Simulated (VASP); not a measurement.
Crystal: In2Ge2O7.

```
CELL_PARAMETERS angstrom
3.29500 -4.36000 0.00000
3.29500 4.36000 0.00000
-1.02085 0.00000 4.80270
ATOMIC_POSITIONS crystal
In 0.30700 0.69300 0.50000
In 0.69300 0.30700 0.50000
Ge 0.23200 0.23200 0.90800
Ge 0.76800 0.76800 0.09200
O 0.00000 0.00000 0.00000
O 0.41000 0.41000 0.21800
O 0.59000 0.59000 0.78200
O 0.40200 0.07800 0.71100
O 0.92200 0.59800 0.28900
O 0.59800 0.92200 0.28900
O 0.07800 0.40200 0.71100
```

| Quantity | Value |
| --- | --- |
| Program | VASP 6.6.1 |
| Task | relaxation of cell and atoms |
| Functional | PBE |
| Potentials or basis | VASP PAW PBE potentials, release 64 (In_d, Ge_d, O) |
| Cutoff | 520 eV |
| k mesh | 5 × 5 × 6 |
| Occupations | gaussian, width 0.1 eV |
| Spin | no spin polarisation |

At the start: pressure 15.1 GPa; volume 12.54 Å³/atom.

Where does the relaxation end?

Over 16 steps the energy falls by 53.9 meV/atom and the volume is 13.48 Å³/atom (+7.4 %); space group C2/m (No. 12, to 0.05 Å).

The path:
```tsv
step	energy change (eV)	largest force (eV/Å)	pressure (GPa)	volume (Å³)
1	0.0000	1.4544	15.14	137.99
2	0.3058	1.4678	-13.33	163.04
3	-0.5828	0.2387	-0.22	148.31
4	-0.5833	0.2401	0.12	148.02
5	-0.5832	0.2422	0.37	147.82
6	-0.5861	0.2525	0.07	148.22
7	-0.5875	0.0945	0.17	148.08
8	-0.5907	0.0569	-0.20	148.46
9	-0.5912	0.0550	-0.44	148.69
10	-0.5923	0.0481	0.09	148.20
11	-0.5924	0.0351	0.02	148.27
12	-0.5926	0.0441	0.03	148.23
13	-0.5926	0.0274	0.03	148.24
14	-0.5926	0.0165	-0.03	148.27
15	-0.5926	0.0140	-0.01	148.27
16	-0.5927	0.0063	0.00	148.26
```

Final structure:
```cif
data_structure
_symmetry_space_group_name_H-M 'P 1'
_symmetry_Int_Tables_number 1
_cell_length_a 5.6158
_cell_length_b 5.6158
_cell_length_c 5.0088
_cell_angle_alpha 97.466
_cell_angle_beta 97.466
_cell_angle_gamma 106.005
_cell_volume 148.26
loop_
_atom_site_label
_atom_site_type_symbol
_atom_site_fract_x
_atom_site_fract_y
_atom_site_fract_z
_atom_site_occupancy
In1 In 0.30782 0.69218 0.50000 1
In2 In 0.69218 0.30782 0.50000 1
Ge1 Ge 0.23369 0.23369 0.90541 1
Ge2 Ge 0.76631 0.76631 0.09459 1
O1 O 0.00000 0.00000 0.00000 1
O2 O 0.41007 0.41007 0.22579 1
O3 O 0.58993 0.58993 0.77421 1
O4 O 0.40476 0.07406 0.71074 1
O5 O 0.92594 0.59524 0.28926 1
O6 O 0.59524 0.92594 0.28926 1
O7 O 0.07406 0.40476 0.71074 1
```

Run time: the PBE cell relaxation behind this (11 atoms in its input) took 14 min (wall time) on 4 MPI ranks of Intel Xeon 6975P-C (Granite Rapids). Launch command: `mpirun -np 4 vasp_std > vasp.out`. The host was shared, so the time is rough.
